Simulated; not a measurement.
The cell comes from COD entry 1523215, which wasn't checked; take it as a given geometry.

Input and log of a run on HgPt: DFT, PBE, all-electron LAPW, scalar-relativistic.

Command: `dft run input.yaml --threads 1 --pin off --max-ram 2048MiB --backend cpu --events-out ev --progress --plain --runs-dir out` The run took about 120 s on 1 thread of a shared machine.

```yaml
crystal:
  lattice:
    - [2.971, 0.0, 0.0]
    - [0.0, 2.971, 0.0]
    - [0.0, 0.0, 3.825]
  atoms:
    - { symbol: Hg, position: [0.0, 0.0, 0.0] }
    - { symbol: Pt, position: [0.5, 0.5, 0.5] }
kpoints:
  mp_grid: { grid: [12, 12, 10] }
  band_path:
    path:
      - [0.0, 0.0, 0.0]
      - [0.0, 0.5, 0.0]
      - [0.5, 0.5, 0.0]
      - [0.0, 0.0, 0.0]
      - [0.0, 0.0, 0.5]
      - [0.0, 0.5, 0.5]
      - [0.5, 0.5, 0.5]
      - [0.0, 0.0, 0.5]
      - [0.0, 0.5, 0.0]
    npoints: 8
scf:
  occupations: { method: fermi_dirac, width: 0.03 }
hamiltonian:
  xc: pbe
  pseudopotentials: { kind: all_electron, lapw: { basis_error: 0.0005 } }
output:
  forces: true
  stress: true
  eigenvalues: true
  populations: true
  dos: { projected: true, de: 0.2, e_range: [-14, 8] }
```

Output:

```
Hg: projections on atomic orbitals take those of the free atom 1s2 2s2 2p6 3s2 3p6 3d10 4s2 4p6 4d10 4f14 5s2 5p6 5d10 6s2, of charge +0.00 (hamiltonian.pseudopotentials.projection_atoms)
Pt: projections on atomic orbitals take those of the free atom 1s2 2s2 2p6 3s2 3p6 3d10 4s2 4p6 4d10 4f14 5s2 5p6 5d9 6s1, of charge +0.00 (hamiltonian.pseudopotentials.projection_atoms)
LAPW: plane waves up to 8.504 Å⁻¹, error target 5.0e-4 eV per atom; small_component_spin mean_spin; Pt in spheres of 1.418 Å, 42 of its electrons in bands, Dirac shells []; Hg in spheres of 1.423 Å, 44 of its electrons in bands, Dirac shells []
Engine: dft
Pseudopotentials: kind: all_electron
Pseudopotential: Hg, LAPW, valence charge 44, Koelling and Harmon's equation, gaussian nucleus
Pseudopotential: Pt, LAPW, valence charge 42, Koelling and Harmon's equation, gaussian nucleus
Functional definition: PBE
  parameter kappa = 0.804
  parameter beta = 0.06672455060314922
  exchange = pbe_x(kappa = kappa, mu = beta*pi^2/3)
  correlation = pbe_c(beta = beta)
Crystal: 2 atoms, lattice volume = 33.763 Å³
Basis set: ecut = 275.5499742291137 eV, 355 PW (Γ), exchange–correlation at level 2
Bands: 52, of which v1, the nominal top of the filled ones, is band 43 counted from 1 (42 counted from 0)
Symmetry: 16 space group operations
Space group: P4/mmm (ITA 123), of the structure as read, at distance tolerance 3.2e-5 Å
k-points: 168 of 1440
Non-local potential: Hg, projectors of the file, none
Non-local potential: Pt, projectors of the file, none
Initial density: superposition of atomic densities (chi_scale 0.1, normalization cell, long waves kept (reshape's long-wave potential 0.00 eV rms))
Initial wavefunctions: plane waves of lowest kinetic energy (no species holds an atomic orbital)
Functional: x = pbe(κ = 0.804, μ = 0.2195149727645171), c = pbe(β = 0.06672455060314922)
iter 1 solved again at ethr=3.71e-4 eV; its pass at ethr=1.00e-1 eV (dr2=3.19e-1 eV) is discarded
SCF iter   1: F=—  HF=-1034787.306402 eV  |F-HF|=—  |Δ(HF+E_count)|=         —  Δρ=2.48e-2  dr2=3.19e-1  ethr=3.71e-4  ⟨swp⟩=2.9  Hψ=52565  notcnv=0
preconditioner: auto → Kerker (q_TF=auto, 3.188 Å⁻¹)  [metal: Δε(μ)=0.042 eV  Ē_g=16.199 eV  σ=0.030 eV  W_gap=0.33  n_scr=18 (ndim 8)  ℏωp=30.0 eV  f_vac=0.021  D(μ)=0.47/eV (n_scr^D=0)]
SCF iter   2: F=—  HF=-1034787.069246 eV  |F-HF|=—  |Δ(HF+E_count)|=   2.37e-1  Δρ=1.48e-2  dr2=1.72e-1  ethr=3.71e-4  ⟨swp⟩=2.0  Hψ=26715  notcnv=0
preconditioner: auto → LDOS  [metal: Δε(μ)=0.021 eV  Ē_g=16.504 eV  σ=0.030 eV  W_gap=0.18  n_scr=18 (ndim 8)  ℏωp=30.0 eV  f_vac=0.019  D(μ)=0.53/eV (n_scr^D=2)  β→1.0]
iter 3 solved again at ethr=6.78e-6 eV; its pass at ethr=2.00e-4 eV (dr2=5.83e-3 eV) is discarded
SCF iter   3: F=—  HF=-1034787.027835 eV  |F-HF|=—  |Δ(HF+E_count)|=   4.14e-2  Δρ=4.51e-3  dr2=5.83e-3  ethr=6.78e-6  ⟨swp⟩=2.0  Hψ=43497  notcnv=0
SCF iter   4: F=—  HF=-1034787.016305 eV  |F-HF|=—  |Δ(HF+E_count)|=         —  Δρ=1.15e-3  dr2=8.42e-4  ethr=6.78e-6  ⟨swp⟩=2.0  Hψ=25990  notcnv=0
the basis was enlarged: its passes take 256.3 KiB over the memory plan, 1 of 1 planned eigensolver slots
SCF iter   5: F=—  HF=-1034787.015498 eV  |F-HF|=—  |Δ(HF+E_count)|=   8.07e-4  Δρ=3.22e-4  dr2=2.46e-5  ethr=9.79e-7  ⟨swp⟩=2.0  Hψ=25208  notcnv=0
SCF iter   6: F=—  HF=-1034787.015444 eV  |F-HF|=—  |Δ(HF+E_count)|=   5.36e-5  Δρ=1.02e-4  dr2=2.14e-6  ethr=2.86e-8  ⟨swp⟩=2.4  Hψ=25293  notcnv=0
SCF iter   7: F=—  HF=-1034787.015444 eV  |F-HF|=—  |Δ(HF+E_count)|=   9.62e-7  Δρ=3.68e-5  dr2=3.27e-7  ethr=2.49e-9  ⟨swp⟩=2.5  Hψ=25302  notcnv=0
SCF iter   8: F=-1034787.015444 eV  HF=-1034787.015444 eV  |F-HF|=1.15e-8  |Δ(HF+E_count)|=   2.55e-7  Δρ=7.43e-6  dr2=9.36e-9  ethr=3.80e-10  ⟨swp⟩=3.0  Hψ=25574  notcnv=0
SCF 1 converged in 8 iterations: F = -1034787.015444 eV  dr2 = 9.36e-9
NSCF: frozen V_eff on 65 k-points
SCF converged after 8 iterations
Free energy (F): -1034787.015444 eV
Harris-Foulkes:  -1034787.015444 eV  (|F-HF|=1.15e-8)
Internal energy: -1034787.013618 eV  (E = F + TS)
E sigma→0 (E₀):  -1034787.014531 eV
Entropy (-TS):   -0.001826 eV (-0.913 meV/atom)
Fermi energy:    26.014138 eV
--- Per-component energies (eV) ---
  E_band       = -7712.604811
  E_kinetic    = 1179622.816588
  E_xc         = -19832.128154
  E_electrostatic = -2194577.702053  (all electrons and nuclei)
  E_smearing   = -0.001826  (= −TS)
  E_closure    = -0.000000  (closes the sum)
  E_atoms      = -1034780.890242  (free atoms, spherical and without spin; not in F)
  Σ components = -1034787.015444   (vs F -1034787.015444, Δ=0.00e0)
  Basis errors (estimates in eV, not in F): energy 1.3e-4 per atom: plane waves 1.1e-4 (5.5e-5 summed), levels above the bands 1.2e-254, relativity 1.5e-8, radial functions 2.1e-5, core shells 4.9e-8; eigenvalues (radial functions only) 1.1e-5; not estimated: angular momenta, meshes, grids; target (lapw.basis_error) 5.0e-4; muffin-tin radii Pt 1.418 Å, Hg 1.423 Å
--- Forces (eV/Å), atoms counted from 1 ---
  atom   1  Hg     0.00000000     0.00000000     0.00000000
  atom   2  Pt     0.00000000     0.00000000     0.00000000
  max |Σ_I F_I| component: 6.90e-31 eV/Å
--- Stress (GPa, compression-positive) ---
       11.683095       0.000000       0.000000
        0.000000      11.683095       0.000000
        0.000000       0.000000      12.365836
  P = ⅓ Tr σ = 11.9107 GPa (119.107 kbar)
--- Band table (eV; the first three rows and the last of 168) ---
  k-point 0: bands = ["-319.4407", "-319.4352", "-319.4278", "-319.4278", "-319.4121", "-276.6677", "-276.6677", "-276.6622", "-276.6578", "-276.6205", "-89.1997", "-71.8932", "-67.1391", "-67.1391", "-67.1359", "-67.1323", "-67.1210", "-67.1210", "-67.1152", "-40.4106", "-40.4027", "-40.4027", "-40.3984", "-40.3845", "-40.3686", "-40.3686", "-37.6387", "-37.6387", "-37.6364", "-26.1772", "-26.0962", "-26.0962", "15.3919", "17.2082", "17.3965", "18.9199", "18.9199", "19.5633", "22.0917", "22.9924", "24.8387", "24.8387", "25.1009", "27.6024", "32.8361", "34.3434", "34.3434", "40.0681", "41.8267", "43.4597", "43.4597", "43.9484"]
  k-point 1: bands = ["-319.4407", "-319.4352", "-319.4278", "-319.4278", "-319.4121", "-276.6677", "-276.6677", "-276.6622", "-276.6578", "-276.6205", "-89.1997", "-71.8932", "-67.1391", "-67.1391", "-67.1359", "-67.1323", "-67.1210", "-67.1210", "-67.1152", "-40.4106", "-40.4027", "-40.4027", "-40.3984", "-40.3845", "-40.3686", "-40.3686", "-37.6387", "-37.6387", "-37.6365", "-26.1779", "-26.0962", "-26.0962", "15.5184", "17.2304", "17.4515", "18.9390", "18.9390", "19.5710", "22.0436", "22.9023", "24.7240", "24.7240", "25.0837", "26.7903", "33.8938", "34.6428", "34.6428", "40.1780", "41.6942", "43.4665", "43.4665", "43.9112"]
  k-point 2: bands = ["-319.4407", "-319.4352", "-319.4278", "-319.4278", "-319.4121", "-276.6677", "-276.6677", "-276.6622", "-276.6578", "-276.6205", "-89.1996", "-71.8932", "-67.1391", "-67.1391", "-67.1359", "-67.1323", "-67.1210", "-67.1210", "-67.1152", "-40.4106", "-40.4027", "-40.4027", "-40.3984", "-40.3845", "-40.3686", "-40.3686", "-37.6387", "-37.6387", "-37.6368", "-26.1797", "-26.0963", "-26.0963", "15.8819", "17.2904", "17.6140", "18.9910", "18.9910", "19.5913", "21.9167", "22.5706", "24.4380", "24.4380", "25.0386", "25.3577", "35.4822", "35.4822", "36.1342", "40.4786", "41.3338", "43.0598", "43.3639", "43.3639"]
  k-point 167: bands = ["-319.4407", "-319.4352", "-319.4278", "-319.4278", "-319.4121", "-276.6677", "-276.6677", "-276.6622", "-276.6578", "-276.6205", "-89.1965", "-71.8852", "-67.1391", "-67.1391", "-67.1360", "-67.1322", "-67.1211", "-67.1211", "-67.1151", "-40.4101", "-40.4033", "-40.4033", "-40.3981", "-40.3847", "-40.3685", "-40.3685", "-37.6893", "-37.6893", "-37.6284", "-26.2030", "-26.2030", "-26.1625", "17.5466", "18.1021", "18.1021", "19.5228", "20.3676", "21.0342", "21.5353", "21.5353", "24.3261", "25.9925", "27.7674", "31.0853", "32.0240", "32.0240", "32.0987", "32.0987", "33.5025", "35.2876", "48.7065", "48.7065"]
--- Löwdin populations: 2 sites ---
  site symbol       q [e]
     0     Hg     79.1624
     1     Pt     78.3765
  spilling = 0.002918 (of n_electrons = 158.000000)
```
